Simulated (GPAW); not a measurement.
# Cu2O (Cuprite) (Pn-3m) in GPAW: notebook

Aim: see how the results for Cu2O (Cuprite) move with the level of theory and the settings. Levels: C09-vdW, RPBE, PBEint, PBE. Tasks: band structure, equation of state.

All numbers are computed with GPAW 26.7.0; they aren't measurements. Logs are shortened: lines on timing, memory, paths and dates and some standing lists are left out, and cuts for length are marked. The log counts tension as positive stress, the text compression.

**Measured values to compare with.**

From “Importance of surface oxygen vacancies for ultrafast hot carrier relaxation and transport in Cu2O”, 2021, arxiv:2103.03167, for a bulk crystal of Cu2O: band gap 2.17 eV (direct).

From “Phonons, Nature of Bonding and Their Relation to Anomalous Thermal Expansion Behavior of M2O (M=Au, Ag, Cu)”, 2013, arxiv:1311.4701, for a bulk crystal of Cu2O: bulk modulus 112 GPa.

The runs below are set against these values where they give the same quantity.

**1. Starting point**

Symmetry: Pn-3m, No. 224, cubic system. The conventional cell has a = 4.260 Å, b = 4.260 Å, c = 4.260 Å, α = 90.00°, β = 90.00°, γ = 90.00°. Around Cu (site symmetry -3m) lie 2 O at 1.84 Å. O (site symmetry -43m) has 4 Cu at 1.84 Å as nearest neighbours.

**2. Band structure, C09-vdW**

run.py reads:

```python
from ase.dft.bandgap import bandgap
from ase.io import read, write
from gpaw import GPAW, PW

atoms = read('Cu2O.cif')

calc = GPAW(mode=PW(800),
            xc={'name': 'C09-vdW', 'backend': 'libvdwxc'},
            kpts={'size': (5, 5, 5), 'gamma': True},
            occupations={'name': 'fermi-dirac', 'width': 0.05},
            nbands=51,
            convergence={'density': 1e-05, 'energy': 1e-05},
            maxiter=150,
            txt='gpaw.txt')
atoms.calc = calc
energy = atoms.get_potential_energy()
forces = atoms.get_forces()
calc.write('gs.gpw')
write('result.traj', atoms)
print(f'Energy: {energy:.6f} eV')
print('Forces (eV/A):')
print(forces.round(4))
print('Fermi level:', round(calc.get_fermi_level(), 4), 'eV')
print(f'Gap: {bandgap(calc)[0]:.4f} eV, direct: {bandgap(calc, direct=True)[0]:.4f} eV')

path = atoms.cell.bandpath('GXMGRX,MR', npoints=60, eps=1e-4)
bs_calc = calc.fixed_density(kpts=path, symmetry='off', nbands=72,
                             convergence={'bands': 'CBM+6.0', 'eigenstates': 1e-6}, txt='bands.txt')
bs = bs_calc.band_structure()
bs.write('bs.json')
print(f'Gap on the path: {bandgap(bs_calc)[0]:.4f} eV')
```

Cu2O.cif reads:

```cif
data_Cu2O
_cell_length_a 4.26000000
_cell_length_b 4.26000000
_cell_length_c 4.26000000
_cell_angle_alpha 90.00000000
_cell_angle_beta 90.00000000
_cell_angle_gamma 90.00000000
_space_group_name_H-M_alt 'Pn-3m'
_space_group_name_Hall 'P 4n 2 3 -1n'
_space_group_IT_number 224
loop_
_space_group_symop_operation_xyz
'x,y,z'
'-y+1/2,x+1/2,z+1/2'
'-x,-y,z'
'y+1/2,-x+1/2,z+1/2'
'x,-y,-z'
'-y+1/2,-x+1/2,-z+1/2'
'-x,y,-z'
'y+1/2,x+1/2,-z+1/2'
'z,x,y'
'z+1/2,-y+1/2,x+1/2'
'z,-x,-y'
'z+1/2,y+1/2,-x+1/2'
'-z,x,-y'
'-z+1/2,-y+1/2,-x+1/2'
'-z,-x,y'
'-z+1/2,y+1/2,x+1/2'
'y,z,x'
'x+1/2,z+1/2,-y+1/2'
'-y,z,-x'
'-x+1/2,z+1/2,y+1/2'
'-y,-z,x'
'-x+1/2,-z+1/2,-y+1/2'
'y,-z,-x'
'x+1/2,-z+1/2,y+1/2'
'-x+1/2,-y+1/2,-z+1/2'
'y,-x,-z'
'x+1/2,y+1/2,-z+1/2'
'-y,x,-z'
'-x+1/2,y+1/2,z+1/2'
'y,x,z'
'x+1/2,-y+1/2,z+1/2'
'-y,-x,z'
'-z+1/2,-x+1/2,-y+1/2'
'-z,y,-x'
'-z+1/2,x+1/2,y+1/2'
'-z,-y,x'
'z+1/2,-x+1/2,y+1/2'
'z,y,x'
'z+1/2,x+1/2,-y+1/2'
'z,-y,-x'
'-y+1/2,-z+1/2,-x+1/2'
'-x,-z,y'
'y+1/2,-z+1/2,x+1/2'
'x,-z,-y'
'y+1/2,z+1/2,-x+1/2'
'x,z,y'
'-y+1/2,z+1/2,x+1/2'
'-x,z,-y'
loop_
_atom_site_label
_atom_site_type_symbol
_atom_site_symmetry_multiplicity
_atom_site_Wyckoff_symbol
_atom_site_fract_x
_atom_site_fract_y
_atom_site_fract_z
_atom_site_occupancy
Cu1 Cu 4 b 0.7500000000 0.2500000000 0.7500000000 1
O1 O 2 a 0.5000000000 0.5000000000 0.5000000000 1
```

Potentials or basis: GPAW PAW data sets (gpaw-data 1.2.1), pw.

Command:

```sh
OMP_NUM_THREADS=1 python run.py
```

gpaw.txt:

```text
__  _  _
 | _ |_)|_||  |
 |__||  | ||/\| - 26.7.0

Input parameters:
  mode=PW(ecut=800.0),
  convergence={'density': 1e-05, 'energy': 1e-05},
  kpts=MonkhorstPack(size=(5, 5, 5), gamma=True),
  maxiter=150,
  nbands=51,
  occupations=Occupations(name='fermi-dirac', width=0.05),
  xc=XC(name='C09-vdW', backend='libvdwxc')

Diagonalizing LCAO Hamiltonian
Converting LCAO to pw mode
    .---------.
   /|         |
  / | Cu      |
 *  |         |
 |  |  O CuCu |
 |  .---------.
 | /Cu       /
 |/         /
 O---------*

Atoms  # Å, Bohr magnetons
|   | symbol |        x |        y |        z |    initial magnetic moments |
|---|--------|----------|----------|----------|-----------------------------|
| 0 |     Cu | 3.195000 | 1.065000 | 3.195000 | ( 0.0000,  0.0000,  0.0000) |
| 1 |     Cu | 1.065000 | 1.065000 | 1.065000 | ( 0.0000,  0.0000,  0.0000) |
| 2 |     Cu | 1.065000 | 3.195000 | 3.195000 | ( 0.0000,  0.0000,  0.0000) |
| 3 |     Cu | 3.195000 | 3.195000 | 1.065000 | ( 0.0000,  0.0000,  0.0000) |
| 4 |      O | 2.130000 | 2.130000 | 2.130000 | ( 0.0000,  0.0000,  0.0000) |
| 5 |      O | 0.000000 | 0.000000 | 0.000000 | ( 0.0000,  0.0000,  0.0000) |

Unit cell  # Å
| periodic |        x |        y |        z |  lengths |    angles |
|----------|----------|----------|----------|----------|-----------|
|      yes | 4.260000 | 0.000000 | 0.000000 | 4.260000 | 90.000000 |
|      yes | 0.000000 | 4.260000 | 0.000000 | 4.260000 | 90.000000 |
|      yes | 0.000000 | 0.000000 | 4.260000 | 4.260000 | 90.000000 |

Number of symmetries: 24
Symmetry operations  # r_c * U_cc + t_c -> r_c
|    | kind |            matrix            |
|----|------|------------------------------|
|  0 |  E   |  1, 0, 0,  0, 1, 0,  0, 0, 1 |
|  1 |  σ   |  1, 0, 0,  0, 0, 1,  0, 1, 0 |
|  2 |  σ   |  1, 0, 0,  0, 0,-1,  0,-1, 0 |
|  3 |  C2  |  1, 0, 0,  0,-1, 0,  0, 0,-1 |
|  4 |  σ   |  0, 1, 0,  1, 0, 0,  0, 0, 1 |
|  5 |  C3  |  0, 1, 0,  0, 0, 1,  1, 0, 0 |
|  6 |  C3  |  0, 1, 0,  0, 0,-1, -1, 0, 0 |
|  7 |  S4  |  0, 1, 0, -1, 0, 0,  0, 0,-1 |
|  8 |  C3  |  0, 0, 1,  1, 0, 0,  0, 1, 0 |
|  9 |  σ   |  0, 0, 1,  0, 1, 0,  1, 0, 0 |
| 10 |  S4  |  0, 0, 1,  0,-1, 0, -1, 0, 0 |
| 11 |  C3  |  0, 0, 1, -1, 0, 0,  0,-1, 0 |
| 12 |  C3  |  0, 0,-1,  1, 0, 0,  0,-1, 0 |
| 13 |  σ   |  0, 0,-1,  0, 1, 0, -1, 0, 0 |
| 14 |  S4  |  0, 0,-1,  0,-1, 0,  1, 0, 0 |
| 15 |  C3  |  0, 0,-1, -1, 0, 0,  0, 1, 0 |
| 16 |  S4  |  0,-1, 0,  1, 0, 0,  0, 0,-1 |
| 17 |  C3  |  0,-1, 0,  0, 0, 1, -1, 0, 0 |
| 18 |  C3  |  0,-1, 0,  0, 0,-1,  1, 0, 0 |
| 19 |  σ   |  0,-1, 0, -1, 0, 0,  0, 0, 1 |
| 20 |  C2  | -1, 0, 0,  0, 1, 0,  0, 0,-1 |
| 21 |  S4  | -1, 0, 0,  0, 0, 1,  0,-1, 0 |
| 22 |  S4  | -1, 0, 0,  0, 0,-1,  0, 1, 0 |
| 23 |  C2  | -1, 0, 0,  0,-1, 0,  0, 0, 1 |

BZ-sampling:
  Number of BZ points: 125
  Number of IBZ points: 10

  Monkhorst-Pack size: [5, 5, 5]
  Monkhorst-Pack shift: [0, 0, 0]

K-points  # in reciprocal-cell coordinates
|   |                                coordinates |     weight |
|---|--------------------------------------------|------------|
| 0 | (  0.00000000,   0.00000000,   0.00000000) | 0.00800000 |
| 1 | (  0.20000000,   0.00000000,   0.00000000) | 0.04800000 |
| 2 | (  0.20000000,   0.20000000,   0.00000000) | 0.09600000 |
| 3 | (  0.20000000,   0.20000000,   0.20000000) | 0.06400000 |
| 4 | (  0.40000000,   0.00000000,   0.00000000) | 0.04800000 |
| 5 | (  0.40000000,   0.20000000,   0.00000000) | 0.19200000 |
| 6 | (  0.40000000,   0.20000000,   0.20000000) | 0.19200000 |
| 7 | (  0.40000000,   0.40000000,   0.00000000) | 0.09600000 |
| 8 | (  0.40000000,   0.40000000,   0.20000000) | 0.19200000 |
| 9 | (  0.40000000,   0.40000000,   0.40000000) | 0.06400000 |

Plane wave coefficients: 4000
Cutoff: 800.0 eV

Spin-components: 1 (collinear spins)
Bands:           51
Projectors:      34
Spin-degeneracy: 2
Datatype:        complex128

Parallelization:
  kpt:    1
  domain: 1
  band:   1

Density:
  Valence electrons: 56.0
  Components: 1
  Grid points: [28 28 28]
  Charge: 0.0  # |e|

Potential:
  Grid points: [28 28 28]

species:
  Cu:
    name:    Copper
    Z:       29.0
    valence: 11
    core:    18
    charge:  0.0  # [|e|]
    compensation charges:
      type: gauss
      rc: 0.33  # [Å]
      lmax: 2
    cutoffs:
      filter: 2.06  # [Å]
      core: 2.43  # [Å]
    projectors
    | kind |    occ | energy [eV] | rcut [Å] |
    |------|--------|-------------|----------|
    |   4s |  1.000 |      -4.609 |    1.164 |
    |   4p |  0.000 |      -0.698 |    1.164 |
    |   3d | 10.000 |      -5.039 |    1.058 |
    |    s |        |      22.603 |    1.164 |
    |    p |        |      26.513 |    1.164 |
    |    d |        |      22.172 |    1.058 |

    Using partial waves for Cu as LCAO basis

  O:
    name:    Oxygen
    Z:       8.0
    valence: 6
    core:    2
    charge:  0.0  # [|e|]
    compensation charges:
      type: gauss
      rc: 0.21  # [Å]
      lmax: 2
    cutoffs:
      filter: 1.17  # [Å]
      core: 0.83  # [Å]
    projectors
    | kind |    occ | energy [eV] | rcut [Å] |
    |------|--------|-------------|----------|
    |   2s |  2.000 |     -23.961 |    0.688 |
    |   2p |  4.000 |      -9.029 |    0.598 |
    |    s |        |       3.251 |    0.688 |
    |    p |        |      18.182 |    0.598 |
    |    d |        |       0.000 |    0.619 |

    Using partial waves for O as LCAO basis

Reference energy: -184167.511967  # eV

eigensolver:
  PPCG
  Converge bands: occupied
  niter=2

density mixing:
  MSR1-Mixer
  Pratt-step length: 0.05
  Maximum mixing coefficient: 0.75
  Old densities: 10
  SVD Regularization: 0.005
  Good broyden scale: 1.0
  Trust region scale: 1.0
  Backstep threshold: 4.0
  History deletion threshold: 6.0
  Fourier metric: weight=20.0, sigma=0.015

occupation numbers:
  Fermi-Dirac:
    width: 0.0500  # eV

poisson solver:
  ecut: 6400.0  # eV

xc functional:
  name: vdW-C09 with libvdwxc
  Mode: serial
  Semilocal: GGA_X_C09X+LDA_C_PW with 2 nearest neighbor stencil
  Corresponding non-local functional: vdW-DF
  Local blocksize: 56 x 56 x 56
  PAW datasets: PBE

convergence criteria:
[... 6 lines left out ...]
|iter     | |      energy | eigst |  dens |
|---------|-|-------------|-------|-------|
|iter:   1| |   67.180384 | +0.42 |       |
|iter:   2| |   69.339939 | -1.49 | -0.99 |
|iter:   3| |   72.566144 | -1.14 | -1.10 |
|iter:   4| |   72.619621 | -3.03 | -1.73 |
|iter:   5| |   72.651730 | -3.33 | -1.89 |
|iter:   6| |   72.653268 | -4.34 | -2.53 |
|iter:   7| |   72.653291 | -5.55 | -3.10 |
|iter:   8| |   72.653283c| -5.71 | -3.60 |
|iter:   9| |   72.653293c| -6.47 | -3.97 |
|iter:  10| |   72.653293c| -8.46c| -4.47 |
|iter:  11| |   72.653293c| -7.54c| -4.69 |
|iter:  12| |   72.653293c| -8.39c| -5.70c|

Converged in 12 steps
Energy contributions relative to reference atoms: (reference = -184167.511967)

Energy contributions:
  Kinetic:          -1.444398
  Coulomb:          -7.618701
  Zero:              0.664853
  External:          0.000000
  Xc:               81.051580
  Entropy:          -0.000083
  Spinorbit:         0.000000
  ----------------------------
  Free energy:      72.653251
  Extrapolated:     72.653293

dipole moment: (-11.935446, -11.935446, -11.935446)  # |e|*Ang

Fermi level: 5.492
Eigenvalues  # (at kpt = [0.000, 0.000, 0.000])
| band index |      eig [eV] | occ [0-2] |
|------------|---------------|-----------|
|          0 |       -14.755 |     2.000 |
|        ... |               |           |
|         20 |         3.388 |     2.000 |
|         21 |         3.388 |     2.000 |
|         22 |         3.575 |     2.000 |
|         23 |         3.575 |     2.000 |
|         24 |         3.575 |     2.000 |
|         25 |         5.164 |     1.997 |
[... 8 lines left out ...]
|         34 |        14.480 |     0.000 |
|         35 |        14.480 |     0.000 |
|        ... |               |           |
|         50 |        28.470 |     0.000 |

Gap: 0.575 eV
Transition (v -> c):
  (s=0, k=0, n=27, [0.00, 0.00, 0.00]) -> (s=0, k=0, n=28, [0.00, 0.00, 0.00])
No difference between direct/indirect transitions

Forces  # eV/Ang
|        x |        y |        z |
|----------|----------|----------|
| -0.00001 |  0.00001 | -0.00001 |  # Cu   0
|  0.00001 |  0.00001 |  0.00001 |  # Cu   1
|  0.00001 | -0.00001 | -0.00001 |  # Cu   2
| -0.00001 | -0.00001 |  0.00001 |  # Cu   3
| -0.00000 | -0.00000 | -0.00000 |  # O    4
|  0.00000 |  0.00000 |  0.00000 |  # O    5

# Writing to gs.gpw (mode='')
```

It took 3.8 min on 1 thread of Arm Neoverse V1, shared host; peak memory 0.64 GiB.

Results:

| Property | Result |
| --- | --- |
| Free energy | 72.6533 eV |
| Band gap on the k mesh | 0.57 eV, direct |
| Band gap along the path | 0.57 eV, direct |

Levels at the corners of the path, in eV from the valence-band top:
| point | band 24 | band 25 | band 26 | band 27 | band 28 | band 29 | band 30 | band 31 | band 32 | band 33 |
| --- | --- | --- | --- | --- | --- | --- | --- | --- | --- | --- |
| Γ | -1.59 | -1.59 | 0.00 | 0.00 | 0.00 | 0.57 | 1.25 | 1.25 | 7.97 | 7.97 |
| X | -1.70 | -1.20 | -1.20 | -0.40 | -0.40 | 2.30 | 2.30 | 4.24 | 4.24 | 7.45 |
| M | -1.49 | -1.21 | -1.21 | -0.66 | -0.66 | 1.95 | 1.95 | 3.87 | 3.87 | 6.83 |
| Γ | -1.59 | -1.59 | 0.00 | 0.00 | 0.00 | 0.57 | 1.25 | 1.25 | 7.97 | 7.97 |
| R | -1.64 | -1.00 | -0.57 | -0.57 | -0.57 | 2.47 | 2.47 | 2.47 | 4.91 | 4.91 |
| X | -1.70 | -1.20 | -1.20 | -0.40 | -0.40 | 2.30 | 2.30 | 4.24 | 4.24 | 7.45 |
| M | -1.49 | -1.21 | -1.21 | -0.66 | -0.66 | 1.95 | 1.95 | 3.87 | 3.87 | 6.83 |
| R | -1.64 | -1.00 | -0.57 | -0.57 | -0.57 | 2.47 | 2.47 | 2.47 | 4.91 | 4.91 |

Caveat: the PAW data sets were made with another functional, which shifts forces and pressure a little.

**3. Equation of state, RPBE**

run.py reads:

```python
from ase.eos import EquationOfState
from ase.io import Trajectory
from ase.spacegroup import crystal
from ase.units import GPa
from gpaw import GPAW, PW

# Cu 4b
# O 2a
atoms = crystal(['Cu', 'O'],
                basis=[[0.75, 0.25, 0.75],
                       [0.5, 0.5, 0.5]],
                spacegroup=224, setting=1,  # Pn-3m
                cellpar=[4.26, 4.26, 4.26, 90.0, 90.0, 90.0],
                primitive_cell=True)

traj = Trajectory('eos.traj', 'w')
volumes, energies = [], []
for x in [0.94, 0.96, 0.98, 1.0, 1.02, 1.04, 1.06]:
    a = atoms.copy()
    a.set_cell(atoms.cell * x**(1 / 3), scale_atoms=True)
    calc = GPAW(mode=PW(800),
                xc='RPBE',
                kpts={'size': (5, 5, 5), 'gamma': True},
                occupations={'name': 'fermi-dirac', 'width': 0.05},
                nbands=51,
                convergence={'density': 1e-05, 'energy': 1e-05},
                maxiter=150,
                txt=f'eos-{x:.2f}.txt')
    a.calc = calc
    energies.append(a.get_potential_energy(force_consistent=True))
    volumes.append(a.get_volume())
    p = -a.get_stress()[:3].mean() / GPa
    calc.write(f'eos-{x:.2f}.gpw')
    traj.write(a)
    print(f'{x:.2f} {volumes[-1]:10.4f} A^3 {energies[-1]:14.6f} eV {p:9.3f} GPa', flush=True)

v0, e0, B = EquationOfState(volumes, energies, eos='birchmurnaghan').fit()
print(f'V0 = {v0:.4f} A^3, E0 = {e0:.6f} eV, B0 = {B / GPa:.2f} GPa')
```

Potentials or basis: the program's PAW data sets (release 1.2.1) made for this functional, pw.

Command:

```sh
OMP_NUM_THREADS=1 python run.py
```

It took 5.7 min on 1 thread of Arm Neoverse V1, shared host; peak memory 0.36 GiB.

Results (log left out):

* Equilibrium volume: 14.10 Å³/atom (rough: see the caveat)
* Bulk modulus: 97 GPa (rough)

Energy against volume, from the lowest point:
| volume (Å³/atom) | energy (meV/atom) |
| --- | --- |
| 12.112 | 109.02 |
| 12.369 | 78.19 |
| 12.627 | 53.17 |
| 12.885 | 33.30 |
| 13.142 | 18.12 |
| 13.400 | 7.21 |
| 13.658 | 0.00 |

Caveat: with these Cu and Au data sets, volumes or pressures lay over 1.5 % or 2 GPa off other programs in two to four cells of ten; the minimum lies near or beyond the end of the volumes run; the run has no spin polarisation.

**4. Equation of state, PBEint**

Edit run.py of step 3 so:

```diff
@@ -1,15 +1,9 @@
 from ase.eos import EquationOfState
-from ase.io import Trajectory
-from ase.spacegroup import crystal
+from ase.io import Trajectory, read
 from ase.units import GPa
-from gpaw import GPAW, PW
+from gpaw import GPAW, PW, setup_paths
 
-# Cu 4b
-# O 2a
-atoms = crystal(['Cu', 'O'],
-                basis=[[0.75, 0.25, 0.75],
-                       [0.5, 0.5, 0.5]],
-                spacegroup=224, setting=1,  # Pn-3m
-                cellpar=[4.26, 4.26, 4.26, 90.0, 90.0, 90.0],
-                primitive_cell=True)
+setup_paths.insert(0, '.')
+
+atoms = read('Cu2O.cif')
 
@@ -21,3 +15,3 @@
     calc = GPAW(mode=PW(800),
-                xc='RPBE',
+                xc='GGA_X_PBEINT+GGA_C_PBEINT',
                 kpts={'size': (5, 5, 5), 'gamma': True},
```

Cu2O.cif reads:

```cif
data_Cu2O
_cell_length_a 4.26000000
_cell_length_b 4.26000000
_cell_length_c 4.26000000
_cell_angle_alpha 90.00000000
_cell_angle_beta 90.00000000
_cell_angle_gamma 90.00000000
_space_group_name_H-M_alt 'P1'
_space_group_name_Hall 'P 1'
_space_group_IT_number 1
loop_
_space_group_symop_operation_xyz
'x,y,z'
loop_
_atom_site_label
_atom_site_type_symbol
_atom_site_symmetry_multiplicity
_atom_site_Wyckoff_symbol
_atom_site_fract_x
_atom_site_fract_y
_atom_site_fract_z
_atom_site_occupancy
Cu1 Cu 1 a 0.7500000000 0.2500000000 0.7500000000 1
Cu2 Cu 1 a 0.7500000000 0.7500000000 0.2500000000 1
Cu3 Cu 1 a 0.2500000000 0.7500000000 0.7500000000 1
Cu4 Cu 1 a 0.2500000000 0.2500000000 0.2500000000 1
O1 O 1 a 0.5000000000 0.5000000000 0.5000000000 1
O2 O 1 a 0.0000000000 0.0000000000 0.0000000000 1
```

Potentials or basis: PAW data sets generated in the run's folder for this functional, pw.

Command:

```sh
gpaw-setup -f GGA_X_PBEINT+GGA_C_PBEINT Cu O
OMP_NUM_THREADS=1 python run.py
```

It took 5.6 min on 1 thread of Arm Neoverse V1, shared host; peak memory 0.36 GiB.

It converged, with:

```yaml
Equilibrium_volume: 13.12 Å³/atom
Bulk_modulus: 120 GPa
Pressure_derivative_of_the_bulk_modulus: "4.6 (rough: it moves with the points fitted)"
```

Energy against volume, from the lowest point:
| volume (Å³/atom) | energy (meV/atom) |
| --- | --- |
| 12.112 | 34.13 |
| 12.369 | 18.26 |
| 12.627 | 7.66 |
| 12.885 | 1.72 |
| 13.142 | 0.00 |
| 13.400 | 2.17 |
| 13.658 | 7.55 |

Caveat: with these Cu and Au data sets, volumes or pressures lay over 1.5 % or 2 GPa off other programs in two to four cells of ten; the run has no spin polarisation.

(Part 1 of 2 ends here.)
